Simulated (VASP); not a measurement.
# Cs3Sb (Fm-3m) in VASP: a series of runs

The runs below take Cs3Sb through single point, relaxation of cell and atoms, with PBE.

Program: VASP 6.6.1. These are calculated values, not measurements. Logs are shortened: lines on timing, memory, paths and dates and some standing lists are left out, and cuts for length are marked.

### 1 Starting point

Symmetry: Fm-3m, No. 225, cubic system. The conventional cell has a = 9.335 Å, b = 9.335 Å, c = 9.335 Å, α = 90.00°, β = 90.00°, γ = 90.00°. Cs (site symmetry -43m) has 4 Cs at 4.04 Å and 4 Sb at 4.04 Å as nearest neighbours. Around Cs (site symmetry m-3m) lie 8 Cs at 4.04 Å. Sb (site symmetry m-3m) has 8 Cs at 4.04 Å as nearest neighbours.

The cell comes from a database or a generator and needn't be the stable form of this composition.

### 2 Single point, PBE

The input, INCAR:

```
SYSTEM = Cs3Sb
ALGO = Normal
EDIFF = 1E-7
ENCUT = 520
GGA = PE
ISIF = 2
ISMEAR = 0
LASPH = .True.
LCHARG = .False.
LREAL = .False.
LWAVE = .False.
NBANDS = 24
NELM = 80
PREC = Accurate
SIGMA = 0.02
```

The input, KPOINTS:

```
k-points
0
Gamma
  6 6 6
  0 0 0
```

The input, POSCAR:

```
Cs3Sb
1.0
    0.0000000000      4.6674405727      4.6674405727
    4.6674405727      0.0000000000      4.6674405727
    4.6674405727      4.6674405727      0.0000000000
Cs Sb
3 1
Direct
    0.7500000000      0.7500000000      0.7500000000
    0.2500000000      0.2500000000      0.2500000000
    0.5000000000      0.5000000000      0.5000000000
    0.0000000000      0.0000000000      0.0000000000
```

Potentials or basis: VASP PAW PBE potentials, release 64 (Cs_sv, Sb).

The run is started by

```bash
cat potpaw_PBE.64/Cs_sv/POTCAR potpaw_PBE.64/Sb/POTCAR > POTCAR
mpirun -np 1 vasp_std > vasp.out
```

OUTCAR:

```text
SYSTEM = Cs3Sb
   EDIFF = 1E-7
   ENCUT = 520
   GGA = PE
   ISIF = 2
   ISMEAR = 0
   LASPH = .True.
   LREAL = .False.
   NELM = 80
   PREC = Accurate

 ion  position               nearest neighbor table
   1  0.750  0.750  0.750-
   2  0.250  0.250  0.250-
   3  0.500  0.500  0.500-
   4  0.000  0.000  0.000-

  LATTYP: Found a face centered cubic cell.
 ALAT       =     9.3348811454

  Lattice vectors:

 A1 = (   0.0000000000,   4.6674405727,   4.6674405727)
 A2 = (   4.6674405727,   0.0000000000,   4.6674405727)
 A3 = (   4.6674405727,   4.6674405727,   0.0000000000)

Analysis of symmetry for initial positions (statically):
=====================================================================
 Subroutine PRICEL returns:
 Original cell was already a primitive cell.

 Routine SETGRP: Setting up the symmetry group for a
 face centered cubic supercell.

 Subroutine GETGRP returns: Found 48 space group operations
 (whereof 48 operations were pure point group operations)
 out of a pool of 48 trial point group operations.

The static configuration has the point symmetry O_h .

Analysis of symmetry for dynamics (positions and initial velocities):
=====================================================================
 Subroutine PRICEL returns:
 Original cell was already a primitive cell.

 Routine SETGRP: Setting up the symmetry group for a
 face centered cubic supercell.

 Subroutine GETGRP returns: Found 48 space group operations
 (whereof 48 operations were pure point group operations)
 out of a pool of 48 trial point group operations.

The dynamic configuration has the point symmetry O_h .

 Subroutine INISYM returns: Found 48 space group operations
 (whereof 48 operations are pure point group operations),
 and found     1 'primitive' translations

----------------------------------------------------------------------------------------

                                     Primitive cell

  volume of cell :     203.3604

  direct lattice vectors                    reciprocal lattice vectors
     0.000000000  4.667440573  4.667440573    -0.107125092  0.107125092  0.107125092
     4.667440573  0.000000000  4.667440573     0.107125092 -0.107125092  0.107125092
     4.667440573  4.667440573  0.000000000     0.107125092  0.107125092 -0.107125092

  length of vectors
     6.600757759  6.600757759  6.600757759     0.185546102  0.185546102  0.185546102

  position of ions in fractional coordinates (direct lattice)
     0.750000000  0.750000000  0.750000000
     0.250000000  0.250000000  0.250000000
     0.500000000  0.500000000  0.500000000
     0.000000000  0.000000000  0.000000000

  ion indices of the primitive-cell ions
   primitive index   ion index
                 1           1
                 2           2
                 3           3
                 4           4

----------------------------------------------------------------------------------------

 KPOINTS: k-points

Automatic generation of k-mesh.
 Grid dimensions read from file:
 generate k-points for:    6    6    6

 Generating k-lattice:

  Cartesian coordinates                     Fractional coordinates (reciprocal lattice)
    -0.017854182  0.017854182  0.017854182     0.166666667  0.000000000  0.000000000
     0.017854182 -0.017854182  0.017854182     0.000000000  0.166666667  0.000000000
     0.017854182  0.017854182 -0.017854182     0.000000000  0.000000000  0.166666667

  Length of vectors
     0.030924350  0.030924350  0.030924350

  Shift w.r.t. Gamma in fractional coordinates (k-lattice)
     0.000000000  0.000000000  0.000000000

 Subroutine IBZKPT returns following result:
 ===========================================

 Found     16 irreducible k-points:

 Following reciprocal coordinates:
            Coordinates               Weight
  0.000000  0.000000  0.000000      1.000000
  0.166667  0.000000  0.000000      8.000000
  0.333333  0.000000  0.000000      8.000000
  0.500000  0.000000  0.000000      4.000000
  0.166667  0.166667  0.000000      6.000000
  0.333333  0.166667  0.000000     24.000000
[... 8 lines left out ...]
 -0.333333  0.333333  0.166667     24.000000
 -0.333333  0.500000  0.166667     12.000000
   k-points           NKPTS =     16   k-points in BZ     NKDIM =     16   number of bands    NBANDS=     24
   number of dos      NEDOS =    301   number of ions     NIONS =      4
   total plane-waves  NPLWV = 125000
   dimension x,y,z NGX =    50 NGY =   50 NGZ =   50
   dimension x,y,z NGXF=   100 NGYF=  100 NGZF=  100
   ions per type =               3   1
   NGX,Y,Z   is equivalent  to a cutoff of  12.59, 12.59, 12.59 a.u.
   NGXF,Y,Z  is equivalent  to a cutoff of  25.19, 25.19, 25.19 a.u.
 SYSTEM =  Cs3Sb
   PREC   = accura    normal or accurate (medium, high low for compatibility)
   ISTART =      0    job   : 0-new  1-cont  2-samecut
   ICHARG =      2    charge: 1-file 2-atom 10-const
   ISPIN  =      1    spin polarized calculation?
   LNONCOLLINEAR =      F non collinear calculations
   LSORBIT =      F    spin-orbit coupling
   LASPH  =      T    aspherical Exc in radial PAW
   ENCUT  =  520.0 eV  38.22 Ry    6.18 a.u.  12.27 12.27 12.27*2*pi/ulx,y,z
   NELM   =     80;   NELMIN=  2; NELMDL= -5     # of ELM steps
   EDIFF  = 0.1E-06   stopping-criterion for ELM
   LREAL  =      F    real-space projection
   EDIFFG = 0.1E-05   stopping-criterion for IOM
   NSW    =      0    number of steps for IOM
   IBRION =     -1    ionic relax: 0-MD 1-quasi-New 2-CG
   NFREE  =      0    steps in history (QN), initial steepest desc. (CG)
   ISIF   =      2    stress and relaxation
   ISYM   =      2    0-nonsym 1-usesym 2-fastsym
   POTIM  = 0.5000    time-step for ionic-motion
   TEBEG  =    0.0;   TEEND  =   0.0 temperature during run
   PSTRESS=    0.0 pullay stress
   NELECT =      32.0000    total number of electrons
   NUPDOWN=      -1.0000    fix difference up-down
   EMIN   =  10.00;   EMAX   =-10.00  energy-range for DOS
   EFERMI =   0.00;   METHOD = LEGACY
   ISMEAR =     0;   SIGMA  =   0.02  broadening in eV -4-tet -1-fermi 0-gaus
   EFERMI_NEDOS =   21; number of points for ismear=-14 and -15
   IALGO  =     38    algorithm
   IMIX   =      4    mixing-type and parameters
     AMIX     =   0.40;   BMIX     =  1.00
     AMIX_MAG =   1.60;   BMIX_MAG =  1.00
[... 56 lines left out ...]
[... 16 lines left out ...]
     23       6.6680      0.00000
     24       6.9542      0.00000

 k-point     3 :       0.3333    0.0000    0.0000
  band No.  band energies     occupation
      1     -21.1538      2.00000
      2     -20.2385      2.00000
      3     -20.2186      2.00000
      4      -8.1266      2.00000
      5      -8.1266      2.00000
      6      -8.1144      2.00000
[... 16 lines left out ...]
     23       5.9128      0.00000
     24       6.4480      0.00000

 k-point     4 :       0.5000    0.0000    0.0000
  band No.  band energies     occupation
      1     -21.1512      2.00000
      2     -20.2325      2.00000
      3     -20.2278      2.00000
      4      -8.1401      2.00000
      5      -8.1401      2.00000
      6      -8.1219      2.00000
[... 16 lines left out ...]
     23       5.6961      0.00000
     24       6.1845      0.00000

 k-point     5 :       0.1667    0.1667    0.0000
  band No.  band energies     occupation
      1     -21.1582      2.00000
      2     -20.2416      2.00000
      3     -20.2102      2.00000
      4      -8.1198      2.00000
      5      -8.1198      2.00000
      6      -8.0663      2.00000
[... 16 lines left out ...]
     23       6.3907      0.00000
     24       6.8583      0.00000

 k-point     6 :       0.3333    0.1667    0.0000
  band No.  band energies     occupation
      1     -21.1539      2.00000
      2     -20.2402      2.00000
      3     -20.2168      2.00000
      4      -8.1518      2.00000
      5      -8.1493      2.00000
      6      -8.0705      2.00000
[... 16 lines left out ...]
     23       5.8280      0.00000
     24       6.4663      0.00000

 k-point     7 :       0.5000    0.1667    0.0000
  band No.  band energies     occupation
      1     -21.1504      2.00000
      2     -20.2346      2.00000
      3     -20.2267      2.00000
      4      -8.1620      2.00000
      5      -8.1588      2.00000
      6      -8.1002      2.00000
[... 16 lines left out ...]
     23       5.7821      0.00000
     24       6.0908      0.00000

 k-point     8 :      -0.3333    0.1667    0.0000
  band No.  band energies     occupation
      1     -21.1513      2.00000
      2     -20.2361      2.00000
      3     -20.2241      2.00000
      4      -8.1421      2.00000
      5      -8.1415      2.00000
      6      -8.1264      2.00000
[... 16 lines left out ...]
     23       5.9709      0.00000
     24       6.2344      0.00000

 k-point     9 :      -0.1667    0.1667    0.0000
  band No.  band energies     occupation
      1     -21.1556      2.00000
      2     -20.2404      2.00000
      3     -20.2146      2.00000
      4      -8.1280      2.00000
      5      -8.1098      2.00000
      6      -8.1084      2.00000
[... 16 lines left out ...]
     23       6.1555      0.00000
     24       6.8547      0.00000

 k-point    10 :       0.3333    0.3333    0.0000
  band No.  band energies     occupation
      1     -21.1513      2.00000
      2     -20.2414      2.00000
      3     -20.2188      2.00000
      4      -8.1896      2.00000
      5      -8.1896      2.00000
      6      -8.0256      2.00000
[... 16 lines left out ...]
     23       6.0376      0.00000
     24       6.2796      0.00000

 k-point    11 :       0.5000    0.3333    0.0000
  band No.  band energies     occupation
      1     -21.1487      2.00000
      2     -20.2391      2.00000
      3     -20.2242      2.00000
      4      -8.2053      2.00000
      5      -8.2028      2.00000
      6      -8.0326      2.00000
[... 16 lines left out ...]
     23       5.7785      0.00000
     24       6.1653      0.00000

 k-point    12 :      -0.3333    0.3333    0.0000
  band No.  band energies     occupation
      1     -21.1487      2.00000
      2     -20.2323      2.00000
      3     -20.2311      2.00000
      4      -8.1862      2.00000
      5      -8.1803      2.00000
      6      -8.0833      2.00000
[... 16 lines left out ...]
     23       5.8080      0.00000
     24       6.0485      0.00000

 k-point    13 :       0.5000    0.5000    0.0000
  band No.  band energies     occupation
      1     -21.1478      2.00000
      2     -20.2413      2.00000
      3     -20.2230      2.00000
      4      -8.2220      2.00000
      5      -8.2220      2.00000
      6      -7.9973      2.00000
[... 16 lines left out ...]
     23       5.3099      0.00000
     24       6.6794      0.00000

 k-point    14 :       0.5000    0.3333    0.1667
  band No.  band energies     occupation
      1     -21.1504      2.00000
      2     -20.2380      2.00000
      3     -20.2233      2.00000
      4      -8.1946      2.00000
      5      -8.1516      2.00000
      6      -8.0768      2.00000
[... 16 lines left out ...]
     23       5.8520      0.00000
     24       6.3099      0.00000

 k-point    15 :      -0.3333    0.3333    0.1667
  band No.  band energies     occupation
      1     -21.1487      2.00000
      2     -20.2323      2.00000
      3     -20.2311      2.00000
      4      -8.2167      2.00000
      5      -8.1185      2.00000
      6      -8.1146      2.00000
[... 16 lines left out ...]
     23       5.8657      0.00000
     24       6.1958      0.00000

 k-point    16 :      -0.3333    0.5000    0.1667
  band No.  band energies     occupation
      1     -21.1478      2.00000
      2     -20.2368      2.00000
      3     -20.2276      2.00000
      4      -8.2371      2.00000
      5      -8.1660      2.00000
      6      -8.0535      2.00000
[... 16 lines left out ...]
     23       5.9827      0.00000
     24       6.2522      0.00000

------------------------ aborting loop because EDIFF is reached ----------------------------------------

  FORCE on cell =-STRESS in cart. coord.  units (eV):
  Direction    XX          YY          ZZ          XY          YZ          ZX
  --------------------------------------------------------------------------------------
  -------------------------------------------------------------------------------------
  Total        0.0551865      0.0551865      0.0551865      0.0000000      0.0000000      0.0000000
  in kB        0.4347876      0.4347876      0.4347876      0.0000000      0.0000000      0.0000000
  external PRESSURE =       0.4347876 kB  Pullay stress =       0.0000000 kB

 VOLUME and BASIS-vectors are now :
 -----------------------------------------------------------------------------
  energy-cutoff  :      520.00
  volume of cell :      203.36
      direct lattice vectors                 reciprocal lattice vectors
     0.000000000  4.667440573  4.667440573    -0.107125092  0.107125092  0.107125092
     4.667440573  0.000000000  4.667440573     0.107125092 -0.107125092  0.107125092
     4.667440573  4.667440573  0.000000000     0.107125092  0.107125092 -0.107125092

 POSITION                                       TOTAL-FORCE (eV/Angst)
 -----------------------------------------------------------------------------------
      7.00116      7.00116      7.00116        -0.000000     -0.000000      0.000000
      2.33372      2.33372      2.33372         0.000000      0.000000      0.000000
      4.66744      4.66744      4.66744         0.000000     -0.000000     -0.000000
      0.00000      0.00000      0.00000         0.000000     -0.000000     -0.000000
 -----------------------------------------------------------------------------------
    total drift:                               -0.000000      0.000000      0.000000

  FREE ENERGIE OF THE ION-ELECTRON SYSTEM (eV)
  ---------------------------------------------------
  free  energy   TOTEN  =        -8.0390958682 eV

  energy  without entropy=       -8.0390958682  energy(sigma->0) =       -8.03909587
```

Wall time 2 min (1 thread of Intel Xeon Platinum 8488C (Sapphire Rapids), shared host); peak memory 0.36 GiB.

Results:

```
Free energy            : -8.0391 eV
Pressure               : 0.0 GPa
Band gap on the k mesh : 0.62 eV, indirect (least direct gap 0.98 eV)
```

Levels at points of the mesh, in eV from the valence-band top:
| k point | band 12 | band 13 | band 14 | band 15 | band 16 | band 17 | band 18 | band 19 | band 20 | band 21 |
| --- | --- | --- | --- | --- | --- | --- | --- | --- | --- | --- |
| (0.00, 0.00, 0.00) | -9.25 | -7.20 | -0.36 | -0.36 | -0.36 | 0.62 | 1.22 | 1.22 | 3.13 | 3.13 |
| (0.50, 0.00, 0.00) | -9.30 | -7.00 | -0.78 | -0.42 | -0.42 | 2.31 | 2.59 | 2.59 | 2.77 | 3.08 |
| (0.50, 0.50, 0.00) | -9.28 | -6.98 | -0.79 | 0.00 | 0.00 | 1.18 | 1.44 | 2.59 | 2.71 | 2.71 |

Caveat: spin-orbit coupling is left out, which moves the levels of the heavy elements. A k mesh can miss the band edges.

### 3 Relaxation of cell and atoms, PBE

This run uses another cell than the first one, of 49.39 Å³/atom, 0.972 times its volume.

The input, INCAR:

```
SYSTEM = Cs3Sb
  ALGO = Fast
  EDIFF = 1E-6
  EDIFFG = -0.01
  ENCUT = 600
  GGA = PE
  IBRION = 2
  ISIF = 3
  ISMEAR = 0
  LASPH = .TRUE.
  LCHARG = .FALSE.
  LREAL = .FALSE.
  LWAVE = .FALSE.
  NELM = 100
  NSW = 100
  PREC = Accurate
  SIGMA = 0.02
```

The input, KPOINTS:

```
k-points
0
G
  6 6 6
  0 0 0
```

The input, POSCAR:

```
Cs3Sb
1.0
    0.0000000000      4.6227803200      4.6227803200
    4.6227803200      0.0000000000      4.6227803200
    4.6227803200      4.6227803200      0.0000000000
Cs Sb
3 1
Direct
    0.7500000000      0.7500000000      0.7500000000
    0.2500000000      0.2500000000      0.2500000000
    0.5000000000      0.5000000000      0.5000000000
    0.0000000000      0.0000000000      0.0000000000
```

Potentials or basis: VASP PAW PBE potentials, release 64 (Cs_sv, Sb).

The run is started by

```bash
cat potpaw_PBE.64/Cs_sv/POTCAR potpaw_PBE.64/Sb/POTCAR > POTCAR
mpirun -np 1 vasp_std > vasp.out
```

It took 5.4 min on 1 thread of Intel Xeon Platinum 8488C (Sapphire Rapids), shared host; peak memory 0.44 GiB.

The run converged. Its results:

```yaml
Free_energy: -8.0389 eV
Relaxed_volume: 51.14 Å³/atom
Relaxed_cell: a = 6.614 Å, b = 6.614 Å, c = 6.614 Å, α = 60.00°, β = 60.00°, γ = 60.00°
Space_group_after_relaxing_to_0.05_Å: Fm-3m (No. 225)
Energy_gained_by_relaxing: 1.8 meV/atom
Ionic_steps: 3
Pressure_after_relaxing: 0.0 GPa
Band_gap_on_the_k_mesh: 0.60 eV, indirect (least direct gap 0.96 eV)
```

The path:
| step | energy change (eV) | largest force (eV/Å) | pressure (GPa) | volume (Å³) |
| --- | --- | --- | --- | --- |
| 1 | 0.0000 | 0.0000 | 0.35 | 197.58 |
| 2 | -0.0052 | 0.0000 | 0.18 | 200.71 |
| 3 | -0.0072 | 0.0000 | -0.01 | 204.54 |

Final structure:
```
CELL_PARAMETERS angstrom
0.00000 4.67647 4.67647
4.67647 0.00000 4.67647
4.67647 4.67647 0.00000
ATOMIC_POSITIONS crystal
Cs 0.75000 0.75000 0.75000
Cs 0.25000 0.25000 0.25000
Cs 0.50000 0.50000 0.50000
Sb 0.00000 0.00000 0.00000
```

Levels at points of the mesh, in eV from the valence-band top:
| k point | band 14 | band 15 | band 16 | band 17 | band 18 | band 19 |
| --- | --- | --- | --- | --- | --- | --- |
| (0.00, 0.00, 0.00) | -0.36 | -0.36 | -0.36 | 0.60 | 1.23 | 1.23 |
| (0.50, 0.00, 0.00) | -0.78 | -0.42 | -0.42 | 2.31 | 2.59 | 2.59 |
| (0.50, 0.50, 0.00) | -0.79 | 0.00 | 0.00 | 1.18 | 1.43 | 2.60 |

Caveat: spin-orbit coupling is left out, which moves the levels of the heavy elements. Expect the measured gap to be larger: semilocal functionals such as PBE lack the derivative discontinuity.

### 4 Single point, PBE

This run uses another cell than the first one, of 49.39 Å³/atom, 0.972 times its volume.

The input, INCAR:

```
SYSTEM = Cs3Sb
ALGO = Normal
EDIFF = 1E-7
ENCUT = 520
GGA = PE
ISIF = 2
ISMEAR = 0
LASPH = .TRUE.
LCHARG = .FALSE.
LREAL = .FALSE.
LWAVE = .FALSE.
NBANDS = 24
NELM = 80
PREC = Accurate
SIGMA = 0.1
```

The input, KPOINTS:

```
k-points
0
G
  4 4 4
  0 0 0
```

POSCAR is that of step 3.

The run is started by

```bash
cat potpaw_PBE.64/Cs_sv/POTCAR potpaw_PBE.64/Sb/POTCAR > POTCAR
mpirun -np 1 vasp_std > vasp.out
```

It took 70 s on 1 thread of Intel Xeon Platinum 8488C (Sapphire Rapids), shared host; peak memory 0.34 GiB.

It converged, with:

| Quantity | Value |
| --- | --- |
| Free energy | -8.0296 eV |
| Pressure | 0.3 GPa |
| Band gap on the k mesh | 0.71 eV, indirect (least direct gap 1.10 eV) |

Levels at points of the mesh, in eV from the valence-band top:
| k point | band 12 | band 13 | band 14 | band 15 | band 16 | band 17 | band 18 | band 19 | band 20 | band 21 |
| --- | --- | --- | --- | --- | --- | --- | --- | --- | --- | --- |
| (0.00, 0.00, 0.00) | -9.21 | -7.22 | -0.39 | -0.39 | -0.39 | 0.71 | 1.18 | 1.18 | 3.19 | 3.19 |
| (0.50, 0.00, 0.00) | -9.26 | -7.00 | -0.78 | -0.45 | -0.45 | 2.34 | 2.61 | 2.61 | 2.89 | 3.12 |
| (0.50, 0.50, 0.00) | -9.25 | -6.98 | -0.81 | 0.00 | 0.00 | 1.18 | 1.47 | 2.58 | 2.71 | 2.71 |

Caveat: spin-orbit coupling is left out, which moves the levels of the heavy elements. A k mesh can miss the band edges.

### 5 Summary

| task | cell | k mesh | cutoff (eV) | smearing | gap on the mesh (eV) | pressure (GPa) |
| --- | --- | --- | --- | --- | --- | --- |
| single point | Fm-3m, 50.84 Å³/atom | 6 × 6 × 6 | 520 | gaussian 0.02 eV | 0.62 | 0.0 |
| relaxation of cell and atoms | relaxed | 6 × 6 × 6 | 600 | gaussian 0.02 eV | 0.60 | 0.0 |
| single point | Fm-3m, 49.39 Å³/atom | 4 × 4 × 4 | 520 | gaussian 0.1 eV | 0.71 | 0.3 |

Alike in all rows: level PBE; potentials or basis VASP PAW PBE potentials, release 64 (Cs_sv, Sb); no spin polarisation.

Caveats: spin-orbit coupling is left out, which moves the levels of the heavy elements.

Total energies depend on the potentials used, so only differences within one code and one set of settings carry meaning.
